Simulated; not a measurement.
# NaCrO2 (R-3m): a series of runs

The runs below take NaCrO2 through phonons, elastic constants, Born charges and dielectric tensor, band structure, with PBE.

Program: an electronic-structure code. These are calculated values, not measurements. Logs are shortened: lines on timing, memory, paths and dates and some standing lists are left out, and cuts for length are marked.

## Step 1: The structure

It takes space group R-3m (No. 166, trigonal). Conventional cell: a = 2.991 Å, b = 2.991 Å, c = 15.762 Å, α = 90.00°, β = 90.00°, γ = 120.00°. Around Cr (site symmetry -3m) lie 6 O at 2.02 Å. Around Na (site symmetry -3m) lie 6 O at 2.34 Å. Around O (site symmetry 3m) lie 3 Cr at 2.02 Å.

The cell is a database's computed one.

## Step 2: Phonons, PBE, collinear spin, ferromagnetic start

input.yaml

```yaml
crystal:
  lattice:
    - [1.4954021916, 0.8633708579, 5.2541103959]
    - [-1.4954021916, 0.8633708579, 5.2541103959]
    - [0.0, -1.7267417157, 5.2541103959]
  atoms:
    - { symbol: Cr, position: [0.0, 0.0, 0.0], spin: 3.0 }
    - { symbol: Na, position: [0.5, 0.5, 0.5] }
    - { symbol: O, position: [0.73280372, 0.73280372, 0.73280372] }
    - { symbol: O, position: [0.26719628, 0.26719628, 0.26719628] }
hamiltonian:
  xc: pbe
  pseudopotentials: { kind: paw }
magnetization:
  spin_polarized: true
kpoints:
  mp_grid: { grid: [7, 7, 7] }
scf:
  occupations: { method: gaussian, width: 0.01 }
phonons:
  method: dfpt
  dielectric: true
  rigid_motions: translations
```

Potentials or basis: built-in PAW.

Run with:

```bash
dft run input.yaml --threads 2 --pin off --max-ram 5632MiB --backend cpu --events-out ev --progress --plain --runs-dir out
```

The program printed:

```text
Warning: RAYON_NUM_THREADS=2 ignored (pool sized by the plan → 2); use --threads N
Engine: dft, x86_64-unknown-linux-gnu
Pseudopotentials: kind: paw
Pseudopotential: Cr, paw, valence charge 14, recommended cutoff 420 eV (normal), Cr.paw
Pseudopotential: Na, paw, valence charge 9, recommended cutoff 420 eV (normal), Na.paw
Pseudopotential: O, paw, valence charge 6, recommended cutoff 420 eV (normal), O.paw
Functional definition: PBE
  parameter kappa = 0.804
  parameter beta = 0.06672455060314922
  exchange = pbe_x(kappa = kappa, mu = beta*pi^2/3)
  correlation = pbe_c(beta = beta)
Crystal: 4 atoms, lattice volume = 40.701 Å³
Basis set: ecut = 420 eV, 791 PW (Γ), exchange–correlation on 80×80×80 points (8 copies of the dense FFT grid, shifted against one another)
Bands: 23, of which v1, the nominal top of the filled ones, is band 18 counted from 1 (17 counted from 0)
Symmetry: 12 space group operations
Space group: R-3m (ITA 166), of the structure as read, at distance tolerance 3.4e-5 Å
Magnetic group: BNS 166.97 (UNI 1327), of the structure as read, at distance tolerance 3.4e-5 Å
k-points: 44 of 343
Non-local potential: Cr, projectors of the file, l = 0: 3, l = 1: 2, l = 2: 3, l = 3: 1
Non-local potential: Na, projectors of the file, l = 0: 3, l = 1: 2, l = 2: 1
Non-local potential: O, projectors of the file, l = 0: 2, l = 1: 2, l = 2: 1
PAW form: soft (Blöchl's): semilocal exchange-correlation on the pseudo side does not see the compensation charge
PAW one-centre angular grid: Cr, 590 points (default); XC on 64 Gauss nodes
PAW one-centre angular grid: Na, 110 points (default); XC on 64 Gauss nodes
PAW one-centre angular grid: O, 110 points (default); XC on 64 Gauss nodes
Initial density: superposition of atomic densities (chi_scale 0.1, normalization cell, long waves kept (reshape's long-wave potential 0.10 eV rms))
Starting moments: Σ|m| = 3 μB on 1 of 4 sites
Initial wavefunctions: pseudopotential atomic-orbital guess
Functional: x = pbe(κ = 0.804, μ = 0.2195149727645171), c = pbe(β = 0.06672455060314922)
SCF 1 converged in 10 iterations: F = -6001.644209 eV  dr2 = 1.43e-10
a single point of the input's cell can leave the moments in the input for a lower state (scf.lower_state_search): this run first made a single point of its cell. This run's own SCFs start from the density of the state that the single point found, with the moments in the input. The single point stayed on the moments in the input.
k-points: 100 of 343 (irreducible under 2 space group operations, time reversal used)
Initial density: read from a saved state, or passed on in memory by an earlier SCF of this step, an earlier step, the calling program or the single point that the run made first
Stability of the state it starts from, as read at its close in the collinear treatment: not read negative (Ritz values of 1 − χ₀K, real part plus size of imaginary part, from 0.68 to 0.94, by its mixing steps under the symmetry group of the SCF that read it); its run was given moments
Starting moments: Σ|m| = 3 μB on 1 of 4 sites; this step starts from the density that it was given
iter 1 solved again at ethr=2.56e-8 eV; its pass at ethr=3.10e-3 eV (dr2=8.95e-6 eV) is discarded
SCF iter   1: F=—  HF=-6001.644208 eV  |F-HF|=—  |Δ(HF+E_count)|=         —  Δρ=6.72e-7 (↑6.22e-7 ↓6.72e-7)  dr2=2.42e-10  dr2_m=8.10e-11  M=3.000 μB ∫|m|=3.041 μB  β_m=0.65  ethr=2.56e-8  ⟨swp⟩=3.0  Hψ=30258  notcnv=0
eigensolver tolerance schedule: the retry pair's looser diagonalisation over-reported the residual by 36995.61 of it (diagonalisation noise at 0.44 of the residual, at the tolerance the schedule requests for it); recorded, not acted on — ethr = c·dr2/N_el stays at c = 1.0e-1
preconditioner: auto → none  [insulator: Δε(μ)=1.405 eV  Ē_g=15.412 eV  σ=0.010 eV  W_gap=1.00  n_scr=16 (ndim 8)  ℏωp=29.1 eV  f_vac=0.047  D(μ)=0.00/eV (n_scr^D=0)  ε∞_Penn≈4.6]
SCF iter   2: F=—  HF=-6001.644209 eV  |F-HF|=—  |Δ(HF+E_count)|=   9.86e-7  Δρ=3.83e-7 (↑3.83e-7 ↓3.29e-7)  dr2=7.23e-11  dr2_m=2.77e-11  M=3.000 μB ∫|m|=3.041 μB  β_m=0.42  ethr=1.00e-12  ⟨swp⟩=3.0  Hψ=10600  notcnv=0
SCF iter   3: F=—  HF=-6001.644209 eV  |F-HF|=—  |Δ(HF+E_count)|=  4.55e-12  Δρ=2.52e-7 (↑1.88e-7 ↓2.52e-7)  dr2=5.87e-12  dr2_m=1.52e-11  M=3.000 μB ∫|m|=3.041 μB  β_m=0.71  ethr=1.00e-12  ⟨swp⟩=1.5  Hψ=4888  notcnv=0
SCF iter   4: F=—  HF=-6001.644209 eV  |F-HF|=—  |Δ(HF+E_count)|=  9.19e-11  Δρ=3.29e-7 (↑3.29e-7 ↓3.25e-7)  dr2=1.94e-10  dr2_m=5.07e-13  M=3.000 μB ∫|m|=3.041 μB  β_m=0.50  ethr=1.00e-12  ⟨swp⟩=1.0  Hψ=4600  notcnv=0
SCF iter   5: F=-6001.644209 eV  HF=-6001.644209 eV  |F-HF|=2.91e-11  |Δ(HF+E_count)|=  2.82e-11  Δρ=1.37e-7 (↑1.16e-7 ↓1.37e-7)  dr2=3.31e-11  dr2_m=1.79e-13  M=3.000 μB ∫|m|=3.041 μB  ethr=1.00e-12  ⟨swp⟩=4.0  Hψ=16690  notcnv=0
SCF 2 converged in 5 iterations: F = -6001.644209 eV  dr2 = 3.31e-11
NSCF: frozen V_eff on 10 k-points
DFPT response loops at Γ: preconditioner auto → Resta (q_TF=auto, 2.661 Å⁻¹)  ε∞=5.9 (no band partly filled); β = 1.00, the filter's whole step (`scf.mixing.beta` (0.30) is not read by the response loops at its default; to damp them type it under 1.00, their step now; it binds the ground state too); Broyden in place of MSR1
── the response to a field inside a basis, on 8×8×8 k-points: an SCF that follows is theirs, and a resumed run solves both again ──
Bands: 20, of which v1, the nominal top of the filled ones, is band 18 counted from 1 (17 counted from 0)
k-points: 60 of 512
Initial density: handed on by an earlier stage of this run
Initial wavefunctions: pseudopotential atomic-orbital guess (no wavefunctions were taken with the density)
Eigensolver: Dense (120 Hₖ)
SCF iter   1: F=—  HF=-6001.641962 eV  |F-HF|=—  |Δ(HF+E_count)|=         —  Δρ=3.14e-4 (↑3.14e-4 ↓3.08e-4)  dr2=2.29e-5  dr2_m=2.09e-6  M=3.000 μB ∫|m|=3.041 μB  β_m=0.30  ethr=1.00e-1
preconditioner: auto → none  [insulator: Δε(μ)=1.359 eV  Ē_g=13.416 eV  σ=0.010 eV  W_gap=1.00  n_scr=16 (ndim 8)  ℏωp=29.1 eV  f_vac=0.047  D(μ)=0.00/eV (n_scr^D=0)  ε∞_Penn≈5.7]
SCF iter   2: F=—  HF=-6001.641972 eV  |F-HF|=—  |Δ(HF+E_count)|=   1.03e-5  Δρ=2.14e-4 (↑2.14e-4 ↓2.04e-4)  dr2=1.55e-5  dr2_m=1.11e-6  M=3.000 μB ∫|m|=3.041 μB  β_m=0.50  ethr=6.53e-8
SCF iter   3: F=—  HF=-6001.641986 eV  |F-HF|=—  |Δ(HF+E_count)|=   1.37e-5  Δρ=1.39e-4 (↑1.39e-4 ↓1.20e-4)  dr2=1.59e-5  dr2_m=3.41e-7  M=3.000 μB ∫|m|=3.041 μB  β_m=0.46  ethr=4.44e-8
SCF iter   4: F=—  HF=-6001.641986 eV  |F-HF|=—  |Δ(HF+E_count)|=   1.76e-7  Δρ=2.37e-5 (↑2.37e-5 ↓1.87e-5)  dr2=2.58e-7  dr2_m=2.39e-8  M=3.000 μB ∫|m|=3.041 μB  β_m=0.45  ethr=4.44e-8
SCF iter   5: F=-6001.641986 eV  HF=-6001.641986 eV  |F-HF|=2.19e-8  |Δ(HF+E_count)|=   1.27e-7  Δρ=7.54e-6 (↑7.54e-6 ↓7.04e-6)  dr2=1.90e-8  dr2_m=4.75e-9  M=3.000 μB ∫|m|=3.041 μB  ethr=7.37e-10
SCF 1 converged in 5 iterations: F = -6001.641986 eV  dr2 = 1.90e-8
DFPT response loops at Γ: preconditioner auto → Resta (q_TF=auto, 2.661 Å⁻¹)  ε∞=6.0 (no band partly filled); β = 1.00, the filter's whole step (`scf.mixing.beta` (0.30) is not read by the response loops at its default; to damp them type it under 1.00, their step now; it binds the ground state too); Broyden in place of MSR1
SCF converged after 5 iterations
Magnetization: 3.0000 μB (19.0000 up, 16.0000 down)
Absolute magnetization: 3.0432 μB (∫|ρ↑−ρ↓|, with the PAW one-centre terms)
Spin contamination: 0.0179 ħ² per cell (⟨S²⟩ above its minimum at these occupations)
Per-site moments (μB) at R_I (Å): [(2.4261182123466964, 0.832022754368431), (0.0001785262888195838, 0.9667414355735523), (0.025391842101236645, 0.832022754368431), (0.02539184210123668, 0.832022754368431)]
Free energy (F): -6001.644209 eV
Harris-Foulkes:  -6001.644209 eV  (|F-HF|=2.91e-11)
Internal energy: -6001.644209 eV  (E = F + TS)
E sigma→0 (E₀):  -6001.644209 eV
Fermi energy:    11.354909 eV
--- Per-component energies (eV) ---
  E_band       = -398.565226
  E_kinetic    = 814.405099
  E_local      = -3313.452717  (includes V_loc(G=0)·N_el)
  E_nonlocal   = 292.778122
  E_hartree    = 1287.816100
  E_xc         = -326.865509
  E_vxc        = -417.382287  (∫ρ·V_xc dr)
  E_paw        = -1775.341771  (= ΣΔE_a)
  E_vpaw       = -350.550668  (= ΣTr[D̂ρ^β])
  E_aug_tail   = 0.005167  (compensation charges beyond the density's cutoff)
  E_ewald      = -2980.988699
  E_smearing   = -0.000000  (= −TS)
  E_closure    = -0.000000  (closes the sum)
  Σ components = -6001.644209   (vs F -6001.644209, Δ=0.00e0)
--- Band table (eV; the first three rows and the last of 200) ---
  k-point 0 ↑: bands = ["-62.2099", "-40.7325", "-33.5727", "-33.4872", "-33.4872", "-12.7249", "-12.5707", "-12.5707", "-8.9272", "-7.3906", "3.8967", "5.4407", "5.4407", "7.9580", "8.2500", "8.2500", "9.4850", "9.4850", "10.4541", "13.3573", "13.3573", "13.8718", "17.7451"]
  k-point 1 ↑: bands = ["-62.2064", "-40.7278", "-33.5669", "-33.5193", "-33.4943", "-12.7045", "-12.6271", "-12.5808", "-8.7129", "-7.4338", "4.2132", "5.1748", "5.5776", "7.0955", "7.7485", "8.1098", "9.7033", "9.9065", "10.5213", "12.8906", "13.2939", "14.7827", "18.5647"]
  k-point 2 ↑: bands = ["-62.1986", "-40.7172", "-33.5912", "-33.5534", "-33.5104", "-12.7486", "-12.6562", "-12.6033", "-8.2209", "-7.5173", "4.6035", "5.1355", "5.5691", "5.8303", "7.1970", "7.8433", "9.7129", "10.2455", "10.5868", "12.5800", "13.2660", "16.5800", "19.3710"]
  k-point 99 ↓: bands = ["-59.2335", "-40.7286", "-30.6339", "-30.6041", "-30.6009", "-12.7249", "-12.6257", "-12.5813", "-8.4215", "-7.5570", "5.3199", "5.4239", "6.0953", "7.4154", "7.5103", "7.9460", "12.5613", "12.9140", "13.4079", "14.0174", "14.6349", "16.6366", "18.0130"]
--- Phonons (Γ-DFPT): 6 representative perturbations + reference, on 100 of 343 k-points (Σ response iterations 20) ---
  k mesh reduced under 2 symmetry operations, with k and −k counted as one. Each operation leaves every solved perturbation unchanged. A smaller set is not considered because the run solves the response to a homogeneous field
  ASR residual: 1.536e-4 → 0.000e0 eV/Å²; symmetrization residual: 4.648e-6 eV/Å²
  ASR residual per site (eV/Å²): 1.17e-4 8.98e-6 1.54e-4 1.54e-4
  Γ frequencies (cm⁻¹): 0.00 0.00 0.00 192.88 192.88 310.35 428.19 428.19 436.76 436.76 515.08 552.10
  ε∞ (high-frequency dielectric tensor):
        5.509199     0.000000     0.000000
        0.000000     5.509199    -0.000000
        0.000000    -0.000000     3.391280
  ε⁰ (static dielectric tensor: ions relaxed, cell fixed):
       12.266181     0.000000    -0.000000
        0.000000    12.266181    -0.000000
       -0.000000    -0.000000     6.349345
  ε⁰ − ε∞ (ionic part):
        6.756982     0.000000    -0.000000
        0.000000     6.756982    -0.000000
       -0.000000    -0.000000     2.958065
  softest optical mode at Γ: 192.88 cm⁻¹; the repairs (sum rule, projections) moved no ω² at Γ by more than (1.89 cm⁻¹)²
  Born effective charges Z* (e; rows j = field, columns β = displacement):
    site 0:
         3.73473    0.00000    0.00000
         0.00000    3.73473   -0.00000
         0.00000   -0.00000    1.32843
    site 1:
         0.96312    0.00000    0.00000
         0.00000    0.96312    0.00000
         0.00000    0.00000    1.49656
    site 2:
        -2.34893    0.00000   -0.00000
         0.00000   -2.34893    0.00000
        -0.00000    0.00000   -1.41250
    site 3:
        -2.34893    0.00000    0.00000
         0.00000   -2.34893    0.00000
        -0.00000    0.00000   -1.41250
  Z* charge neutrality: 1.920e-4 e pre-enforcement
  solved inside a basis spanned on kpoints, on 8×8×8 k-points, its susceptibility summed on 12×12×12: ε∞ is read to err by 1.6e-2, Z* by 1.5e-2 e (field_mesh: kpoints solves on kpoints); Z* is corrected for what the basis lacks
  optical modes at Γ without the LO–TO term, one row a degenerate level:
      ω (cm⁻¹)  modes    IR ((D/Å)²/amu)
        192.88      2             0.3100
        310.35      1             3.5289
        428.19      2            45.7544
        436.76      2             0.0000
        515.08      1             5.2557
        552.10      1             0.0000
  optical modes at Γ + LO–TO along q̂ = [1.0000, 0.0000, 0.0000]:
      ω (cm⁻¹)  modes    IR ((D/Å)²/amu)
        192.88      1             0.1550
        194.40      1             0.0248
        310.35      1             3.5289
        428.19      1            22.8772
        436.76      2             0.0000
        515.08      1             5.2557
        552.10      1             0.0000
        633.90      1            23.0074
  optical modes at Γ + LO–TO along q̂ = [0.0000, 1.0000, 0.0000]:
      ω (cm⁻¹)  modes    IR ((D/Å)²/amu)
        192.88      1             0.1550
        194.40      1             0.0248
        310.35      1             3.5289
        428.19      1            22.8772
        436.76      2             0.0000
        515.08      1             5.2557
        552.10      1             0.0000
        633.90      1            23.0074
  optical modes at Γ + LO–TO along q̂ = [0.0000, 0.0000, 1.0000]:
      ω (cm⁻¹)  modes    IR ((D/Å)²/amu)
        192.88      2             0.3100
        361.05      1             1.2563
        428.19      2            45.7544
        436.76      2             0.0000
        552.10      1             0.0000
        605.81      1             7.5283
```

Run time: 2.4 min. Hardware: 2 threads of Intel Xeon Platinum 8488C (Sapphire Rapids), shared host; peak memory 1.3 GiB.

What came out:

| Item | Value |
| --- | --- |
| Free energy | -6001.6442 eV |
| Band gap on the k mesh | 1.41 eV, indirect (least direct gap 1.59 eV) |
| Net moment | 3.00 μB per cell |
| Absolute moment | 3.04 μB per cell |
| Site moments | Cr +2.43; Na +0.00; O +0.03 μB |
| Electronic dielectric tensor (diagonal) | 5.51, 5.51, 3.39 |
| Born charges (mean of the diagonal) | Cr +2.93; Na +1.14; O -2.04 e |
| Highest phonon frequency at Γ, LO-TO splitting left out | 552 cm⁻¹ |
| Static dielectric tensor (diagonal) | 12.27, 12.27, 6.35 |

Phonon frequencies in cm⁻¹ (negative: imaginary):
```
              q point                                frequencies
(0.000, 0.000, 0.000)  0 0 0 193 193 310 428 428 437 437 515 552
```

Electronic dielectric tensor:
```
5.51 0.00 0.00
0.00 5.51 0.00
0.00 0.00 3.39
```

Born effective charge tensors (e):
atom 1, Cr
```
3.73 0.00 0.00
0.00 3.73 0.00
0.00 0.00 1.33
```
atom 2, Na
```
0.96 0.00 0.00
0.00 0.96 0.00
0.00 0.00 1.50
```
atom 3, O
```
-2.35  0.00  0.00
 0.00 -2.35  0.00
 0.00  0.00 -1.41
```
atom 4, O
```
-2.35  0.00  0.00
 0.00 -2.35  0.00
 0.00  0.00 -1.41
```

Static dielectric tensor, electrons and zone-centre modes:
```
12.27  0.00  0.00
 0.00 12.27  0.00
 0.00  0.00  6.35
```

Caveat: odd divisions of the mesh miss points on the zone boundary, where band edges often lie, so the gap on the mesh can be too wide; a cell with one magnetic atom can't hold antiferromagnetic order, which such compounds often take.

(Part 1 of 3 ends here.)
